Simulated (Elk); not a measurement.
**YN: Kohn–Sham core eigenvalues**

```yaml
crystal:
  lattice:
    - [0.00000, 2.44836, 2.44836]
    - [2.44836, 0.00000, 2.44836]
    - [2.44836, 2.44836, 0.00000]
  atoms:
    - { symbol: Y, position: [0.00000, 0.00000, 0.00000] }
    - { symbol: N, position: [0.50000, 0.50000, 0.50000] }
```

Atom numbers follow the list: Y1, N2.

Structure from Materials Project entry mp-2114 (possibly hypothetical), not relaxed further.

Theory: DFT, PBE, all-electron APW+lo, Dirac cores, scalar-relativistic bands in Elk 11.2.3 with local patches.

The runs use a Γ-centred 12×12×12 k mesh, Fermi–Dirac smearing of 0.0544 eV, R·Kmax = 8 on the mean sphere radius, lmax = 10, no spin polarisation; no run of a second program bears this one out, and levels, gaps and moments can depend on Elk's basis and start.

Levels are Kohn–Sham eigenvalues in eV below the valence-band top. Cores are solved by the Dirac equation on point nuclei, without Breit or QED terms; the bands are scalar-relativistic. These are initial-state values: measured binding energies are usually larger (except deep s levels of the heaviest atoms), while splittings and shifts carry over better.

Y1 (sphere radius 2.51 bohr, 36.74 e inside): 1s 16852.9, 2s 2302.6, 2p1/2 2101.2, 2p3/2 2024.5, 3s 361.28, 3p1/2 287.19, 3p3/2 275.20, 3d3/2 144.89, 3d5/2 142.75
N2 (sphere radius 1.74 bohr, 6.31 e inside): 1s 374.80

Q: What are the spin–orbit splittings of the core shells of Y1?

A: 2p 76.7 eV, 3p 12.0 eV, 3d 2.1 eV.

Time and hardware: the Elk run behind this (2 atoms in its input) needed 72 s of wall time on one thread (processor not recorded).
